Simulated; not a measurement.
## K$_{2}$Pd (P4/mmm), symmetry broken, then relaxed

Method: DFT PBEsol, scalar-relativistic, plane waves, PAW. Cutoff 420 eV, Γ-centred 6×6×10 k-points, Gaussian smearing of 0.15 eV. No spin polarisation. Energies are free energies at this smearing, counted from the undisturbed cell; pressure is positive in compression.

The undisturbed cell (relaxed at this level; it needn't be the usual structure):

```
K Pd
1.0
     5.65680    0.00000    0.00000
     0.00000    5.65680    0.00000
     0.00000    0.00000    3.33342
K Pd
2 1
Cartesian
  0.0000 2.8284 1.6667
  2.8284 0.0000 1.6667
  0.0000 0.0000 0.0000
```

The atoms are displaced (Å, in the unstrained cell):

```tsv
atom	ux	uy	uz
K1	-0.027	0.016	-0.059
K2	-0.027	0.016	-0.059
Pd3	0.053	-0.032	0.118
```

The atoms are then relaxed in that fixed cell.

Q: Does the relaxation return to the undisturbed structure?

A: Yes (up to a choice of domain or origin): same space group and volume, and an energy 0.0 meV/atom from it. The disturbance itself cost 7.0 meV/atom. The final space group reads P4/mmm (tolerance 0.05 Å) and the volume changes by 0.00 %.

Final structure:

```xyz
3
Lattice="5.6568 0.0000 0.0000 0.0000 5.6568 0.0000 0.0000 0.0000 3.3334" Properties=species:S:1:pos:R:3 pbc="T T T"
K     5.6549    2.8284    1.6641
K     2.8284    0.0011    1.6636
Pd    0.0019    5.6556    0.0058
```

The relaxation, step by step (energy from the first step):

| step | ΔE (meV/atom) | largest force component (eV/Å) | pressure (GPa) |
| --- | --- | --- | --- |
| 1 | 0.0 | 0.160 | n/a |
| 2 | -3.7 | 0.115 | n/a |
| 3 | -6.9 | 0.008 | n/a |
| 4 | -6.9 | 0.008 | n/a |

Cost: 3 runs of about 5.4 core-minutes in all, on Intel Xeon Processor @ 2.50GHz (Skylake/Cascade Lake) (shared hosts).